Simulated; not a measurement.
# MoSe2: how well frozen cores do

Does the method matter for MoSe2? The same cell, functional and mesh are run with full-potential LAPW, frozen-core PAW and datasets made for this crystal.

Computed with an electronic-structure code (DFT PBEsol, scalar-relativistic, unless a step's input says otherwise).

## (1) The starting structure

Symmetry: R3m, No. 160, trigonal system. The conventional cell has a = 3.292 Å, b = 3.292 Å, c = 19.392 Å, α = 90.00°, β = 90.00°, γ = 120.00°. Mo (site symmetry 3m) has 6 Se at 2.49 Å in its first shell of neighbours. Se (site symmetry 3m) is surrounded by 3 Mo at 2.49 Å.

As a file:

```cif
data_structure
_symmetry_space_group_name_H-M 'P 1'
_symmetry_Int_Tables_number 1
_cell_length_a 6.7376
_cell_length_b 6.7376
_cell_length_c 6.7376
_cell_angle_alpha 28.281
_cell_angle_beta 28.281
_cell_angle_gamma 28.281
_cell_volume 60.67
loop_
_atom_site_label
_atom_site_type_symbol
_atom_site_fract_x
_atom_site_fract_y
_atom_site_fract_z
_atom_site_occupancy
Mo1 Mo 0.66670 0.66670 0.66670 1
Se1 Se 0.25037 0.25037 0.25037 1
Se2 Se 0.41670 0.41670 0.41670 1
```

Structure: COD 1528933, as refined from experiment and not relaxed.

Atoms are numbered in the order of the input: Mo1, Se2, Se3.

## (2) Full-potential LAPW

Contents of input.yaml:

```yaml
crystal:
  lattice:
    - [1.6460009463, 0.9503190894, 6.464]
    - [-1.6460009463, 0.9503190894, 6.464]
    - [0.0, -1.9006381789, 6.464]
  atoms:
    - { symbol: Mo, position: [0.6667, 0.6667, 0.6667] }
    - { symbol: Se, position: [0.2503666667, 0.2503666667, 0.2503666667] }
    - { symbol: Se, position: [0.4167, 0.4167, 0.4167] }
kpoints:
  mp_grid: { grid: [14, 14, 14] }
  band_path:
    path:
      - [0.0, 0.0, 0.0]
      - [-0.5, -0.5, -0.5]
      - [-0.5, -0.1810760353, -0.8189239647]
      - [-0.1810760353, 0.1810760353, -0.5]
      - [0.0, 0.0, -0.5]
      - [0.0, 0.0, 0.0]
      - [0.0, 0.3405380176, -0.3405380177]
      - [-0.3405380177, 0.0, -0.6594619824]
      - [-0.5, 0.0, -0.5]
    npoints: 14
scf:
  occupations: { method: fermi_dirac, width: 0.08 }
hamiltonian:
  xc: pbesol
  pseudopotentials: { kind: all_electron, lapw: { basis_error: 0.0005 } }
output:
  forces: true
  stress: true
  eigenvalues: true
  populations: true
  dos: { projected: true, de: 0.2, e_range: [-14, 8] }
```

On the command line:

```bash
$ dft run input.yaml --threads 1 --pin off --max-ram 4096MiB --backend cpu --events-out ev --progress --plain --runs-dir out
```

The log of the run:

```text
Mo: projections on atomic orbitals take those of the free atom 1s2 2s2 2p6 3s2 3p6 3d10 4s2 4p6 4d5 5s1, of charge +0.00 (hamiltonian.pseudopotentials.projection_atoms)
Se: projections on atomic orbitals take those of the free atom 1s2 2s2 2p6 3s2 3p6 3d10 4s2 4p4, of charge +0.00 (hamiltonian.pseudopotentials.projection_atoms)
LAPW: plane waves up to 9.147 Å⁻¹, error target 5.0e-4 eV per atom; small_component_spin mean_spin; Se in spheres of 1.233 Å, 24 of its electrons in bands, Dirac shells []; Mo in spheres of 1.257 Å, 32 of its electrons in bands, Dirac shells []
Engine: dft
Pseudopotentials: kind: all_electron
Pseudopotential: Mo, LAPW, valence charge 32, Koelling and Harmon's equation, gaussian nucleus
Pseudopotential: Se, LAPW, valence charge 24, Koelling and Harmon's equation, gaussian nucleus
Functional definition: PBEsol
  exchange = pbesol_x
  correlation = pbesol_c
Crystal: 3 atoms, lattice volume = 60.667 Å³
Basis set: ecut = 318.7766566336267 eV, 775 PW (Γ), FFT grids on a1−a3, a2−a3, a3, exchange–correlation at level 2
Bands: 48, of which v1, the nominal top of the filled ones, is band 40 counted from 1 (39 counted from 0)
Symmetry: 6 space group operations
Space group: R3m (ITA 160), of the structure as read, at distance tolerance 3.9e-5 Å
k-points: 288 of 2744 (time reversal used)
Non-local potential: Mo, projectors of the file, none
Non-local potential: Se, projectors of the file, none
Initial density: superposition of atomic densities (chi_scale 0.1, normalization cell, long waves kept (reshape's long-wave potential 0.18 eV rms))
Initial wavefunctions: plane waves of lowest kinetic energy (no species holds an atomic orbital)
Functional: x = pbesol(κ = 0.804, μ = 0.12345679012345678), c = pbesol(β = 0.046)
iter 1 solved again at ethr=2.55e-3 eV; its pass at ethr=1.00e-1 eV (dr2=2.04e0 eV) is discarded
SCF iter   1: F=—  HF=-242283.975194 eV  |F-HF|=—  |Δ(HF+E_count)|=         —  Δρ=5.11e-2  dr2=2.04e0  ethr=2.55e-3  ⟨swp⟩=2.0  Hψ=85969  notcnv=0
preconditioner: auto → Resta (q_TF=auto, 2.857 Å⁻¹)  ε∞=4.3  [insulator: Δε(μ)=0.838 eV  Ē_g=11.150 eV  σ=0.080 eV  W_gap=0.98  n_scr=28 (ndim 8)  ℏωp=20.2 eV  f_vac=0.147  D(μ)=0.00/eV (n_scr^D=0)  ε∞_Penn≈4.3]
SCF iter   2: F=—  HF=-242283.502794 eV  |F-HF|=—  |Δ(HF+E_count)|=   4.72e-1  Δρ=2.95e-2  dr2=2.47e0  ethr=2.55e-3  ⟨swp⟩=2.7  Hψ=43127  notcnv=0
SCF iter   3: F=—  HF=-242283.125148 eV  |F-HF|=—  |Δ(HF+E_count)|=   3.78e-1  Δρ=1.65e-2  dr2=2.39e-1  ethr=2.55e-3  ⟨swp⟩=2.0  Hψ=38360  notcnv=0
iter 4 solved again at ethr=1.38e-5 eV; its pass at ethr=2.99e-4 eV (dr2=1.11e-2 eV) is discarded
SCF iter   4: F=—  HF=-242283.053370 eV  |F-HF|=—  |Δ(HF+E_count)|=         —  Δρ=2.53e-3  dr2=1.11e-2  ethr=1.38e-5  ⟨swp⟩=2.0  Hψ=71422  notcnv=0
the basis was enlarged: its passes take 517.9 KiB over the memory plan, 1 of 1 planned eigensolver slots
SCF iter   5: F=—  HF=-242283.052590 eV  |F-HF|=—  |Δ(HF+E_count)|=   7.80e-4  Δρ=1.49e-3  dr2=2.56e-3  ethr=1.38e-5  ⟨swp⟩=2.0  Hψ=40936  notcnv=0
SCF iter   6: F=—  HF=-242283.052209 eV  |F-HF|=—  |Δ(HF+E_count)|=   3.82e-4  Δρ=7.42e-4  dr2=6.85e-4  ethr=3.19e-6  ⟨swp⟩=2.0  Hψ=40935  notcnv=0
SCF iter   7: F=—  HF=-242283.052259 eV  |F-HF|=—  |Δ(HF+E_count)|=   5.01e-5  Δρ=1.94e-4  dr2=7.42e-5  ethr=8.56e-7  ⟨swp⟩=2.1  Hψ=40969  notcnv=0
SCF iter   8: F=—  HF=-242283.052267 eV  |F-HF|=—  |Δ(HF+E_count)|=   8.21e-6  Δρ=1.08e-4  dr2=1.82e-5  ethr=9.27e-8  ⟨swp⟩=2.3  Hψ=41019  notcnv=0
SCF iter   9: F=—  HF=-242283.052268 eV  |F-HF|=—  |Δ(HF+E_count)|=   1.17e-6  Δρ=1.94e-5  dr2=4.18e-7  ethr=2.28e-8  ⟨swp⟩=2.8  Hψ=41325  notcnv=0
SCF iter  10: F=—  HF=-242283.052268 eV  |F-HF|=—  |Δ(HF+E_count)|=   3.11e-7  Δρ=8.15e-6  dr2=9.75e-8  ethr=5.22e-10  ⟨swp⟩=3.0  Hψ=42465  notcnv=0
SCF iter  11: F=-242283.052268 eV  HF=-242283.052268 eV  |F-HF|=7.74e-9  |Δ(HF+E_count)|=   1.37e-9  Δρ=3.47e-6  dr2=1.08e-8  ethr=1.22e-10  ⟨swp⟩=3.0  Hψ=41723  notcnv=0
SCF 1 converged in 11 iterations: F = -242283.052268 eV  dr2 = 1.08e-8
NSCF: frozen V_eff on 113 k-points
SCF converged after 11 iterations
Free energy (F): -242283.052268 eV
Harris-Foulkes:  -242283.052268 eV  (|F-HF|=7.74e-9)
Internal energy: -242283.052137 eV  (E = F + TS)
E sigma→0 (E₀):  -242283.052202 eV
Entropy (-TS):   -0.000132 eV (-0.044 meV/atom)
Fermi energy:    13.814427 eV
--- Per-component energies (eV) ---
  E_band       = -8296.688012
  E_kinetic    = 249393.474325
  E_xc         = -8013.972973
  E_electrostatic = -483662.553489  (all electrons and nuclei)
  E_smearing   = -0.000132  (= −TS)
  E_closure    = 0.000000  (closes the sum)
  E_atoms      = -242261.486581  (free atoms, spherical and without spin; not in F)
  Σ components = -242283.052268   (vs F -242283.052268, Δ=0.00e0)
  Basis errors (estimates in eV, not in F): energy 2.3e-4 per atom: plane waves 2.0e-4 (1.1e-4 summed), levels above the bands 1.6e-49, relativity 1.7e-8, radial functions 2.9e-5, core shells 7.3e-10; eigenvalues (radial functions only) 5.6e-7; not estimated: angular momenta, meshes, grids; target (lapw.basis_error) 5.0e-4; muffin-tin radii Se 1.233 Å, Mo 1.257 Å
--- Forces (eV/Å), atoms counted from 1 ---
  atom   1  Mo     0.00000000    -0.00000000     0.10816606
  atom   2  Se     0.00000000     0.00000000    -0.81287902
  atom   3  Se     0.00000000    -0.00000000     0.70472378
  max |Σ_I F_I| component: 1.08e-5 eV/Å
--- Stress (GPa, compression-positive) ---
        1.097069       0.000000       0.000000
        0.000000       1.097069      -0.000000
        0.000000      -0.000000       6.484022
  P = ⅓ Tr σ = 2.8927 GPa (28.927 kbar)
--- Band table (eV; the first three rows and the last of 288) ---
  k-point 0: bands = ["-459.3614", "-362.3451", "-362.3202", "-362.3202", "-204.5002", "-204.5002", "-204.4935", "-204.4771", "-204.4771", "-194.3277", "-194.3259", "-134.0106", "-134.0106", "-134.0091", "-134.0091", "-133.9587", "-133.9560", "-47.7387", "-34.4590", "-34.4590", "-34.4571", "-34.4571", "-34.4226", "-34.4226", "-34.4197", "-34.4197", "-34.4075", "-34.4031", "-21.9416", "-21.7585", "-21.7585", "-1.6176", "-0.1376", "6.7887", "10.5352", "10.5352", "11.5948", "11.5948", "12.3568", "12.5763", "15.8291", "15.8291", "16.3116", "16.3116", "18.5099", "21.2404", "21.4136", "23.9134"]
  k-point 1: bands = ["-459.3614", "-362.3451", "-362.3202", "-362.3202", "-204.5002", "-204.5002", "-204.4935", "-204.4771", "-204.4771", "-194.3277", "-194.3259", "-134.0106", "-134.0106", "-134.0091", "-134.0091", "-133.9587", "-133.9560", "-47.7375", "-34.4590", "-34.4588", "-34.4571", "-34.4569", "-34.4226", "-34.4226", "-34.4198", "-34.4197", "-34.4074", "-34.4029", "-21.9384", "-21.7726", "-21.7616", "-1.5440", "-0.1069", "6.8795", "10.3545", "10.6100", "11.2878", "11.4731", "12.3443", "12.7414", "15.6705", "15.9193", "15.9422", "16.2026", "18.9548", "21.4686", "21.7052", "23.7108"]
  k-point 2: bands = ["-459.3614", "-362.3451", "-362.3202", "-362.3202", "-204.5002", "-204.5002", "-204.4935", "-204.4771", "-204.4771", "-194.3277", "-194.3259", "-134.0106", "-134.0106", "-134.0091", "-134.0091", "-133.9587", "-133.9560", "-47.7341", "-34.4589", "-34.4581", "-34.4571", "-34.4563", "-34.4227", "-34.4227", "-34.4200", "-34.4198", "-34.4071", "-34.4026", "-21.9296", "-21.8119", "-21.7705", "-1.3305", "-0.0182", "7.1318", "9.8925", "10.6899", "10.8249", "11.1683", "12.3192", "12.7406", "15.2189", "15.5760", "15.9095", "16.2296", "19.7906", "21.6926", "22.3812", "23.3119"]
  k-point 287: bands = ["-459.3614", "-362.3451", "-362.3202", "-362.3202", "-204.5002", "-204.5002", "-204.4935", "-204.4771", "-204.4771", "-194.3277", "-194.3259", "-134.0106", "-134.0106", "-134.0091", "-134.0091", "-133.9587", "-133.9560", "-47.7387", "-34.4590", "-34.4590", "-34.4571", "-34.4571", "-34.4227", "-34.4227", "-34.4196", "-34.4196", "-34.4074", "-34.4032", "-21.9417", "-21.7585", "-21.7585", "-1.3895", "-0.5036", "7.7965", "10.1373", "10.5204", "10.5204", "11.6205", "11.6205", "13.4717", "15.9347", "15.9347", "16.1736", "16.1736", "18.9186", "21.6259", "23.1239", "23.6819"]
--- Löwdin populations: 3 sites ---
  site symbol       q [e]
     0     Mo     41.8172
     1     Se     34.0054
     2     Se     34.0032
  spilling = 0.001584 (of n_electrons = 110.000000)
```

Wall time 11 min (1 thread of Arm Neoverse V1, shared host); peak memory 1.6 GiB.

Read from it: pressure 2.89 GPa; gap 0.86 eV, indirect from T to H0–L; largest force 0.813 eV/Å.

Levels at the path's labelled points, in eV from the valence-band top:

| point | band 37 | band 38 | band 39 | band 40 | band 41 | band 42 | band 43 |
| --- | --- | --- | --- | --- | --- | --- | --- |
| Γ | -1.88 | -1.88 | -1.11 | -0.90 | 2.36 | 2.36 | 2.84 |
| T | -2.95 | -1.85 | -1.85 | 0.00 | 2.46 | 2.46 | 2.70 |
| H2 | -4.11 | -3.58 | -2.54 | -0.60 | 0.90 | 2.13 | 2.80 |
| H0 | -4.11 | -3.58 | -2.54 | -0.60 | 0.90 | 2.13 | 2.80 |
| L | -3.56 | -2.08 | -1.37 | -1.22 | 1.39 | 1.75 | 3.40 |
| Γ | -1.88 | -1.88 | -1.11 | -0.90 | 2.36 | 2.36 | 2.84 |
| S0 | -4.12 | -3.52 | -2.58 | -0.58 | 0.87 | 2.14 | 2.79 |
| S2 | -4.12 | -3.52 | -2.58 | -0.58 | 0.87 | 2.14 | 2.79 |
| F | -3.48 | -2.64 | -1.41 | -1.20 | 1.35 | 1.88 | 2.89 |

States per cell in windows of 1 eV (zero at the valence-band top; grid of 0.20 eV, so sharp peaks spill over the borders):

| from | to | total | Se 4p | Mo 4d |
| --- | --- | --- | --- | --- |
| -10 | -9 | 0.00 | 0.00 | 0.00 |
| -9 | -8 | 0.00 | 0.00 | 0.00 |
| -8 | -7 | 0.00 | 0.00 | 0.00 |
| -7 | -6 | 0.65 | 0.44 | 0.14 |
| -6 | -5 | 2.39 | 1.55 | 0.70 |
| -5 | -4 | 2.31 | 1.43 | 0.63 |
| -4 | -3 | 2.57 | 1.51 | 0.95 |
| -3 | -2 | 2.80 | 1.69 | 0.99 |
| -2 | -1 | 2.63 | 1.35 | 1.17 |
| -1 | 0 | 0.66 | 0.24 | 0.39 |
| 0 | 1 | 0.13 | 0.03 | 0.09 |
| 1 | 2 | 3.30 | 0.91 | 2.18 |
| 2 | 3 | 2.64 | 1.17 | 1.25 |
| 3 | 4 | 1.92 | 0.91 | 0.84 |
| 4 | 5 | 0.04 | 0.01 | 0.01 |

(Continued in part 2 of 2.)
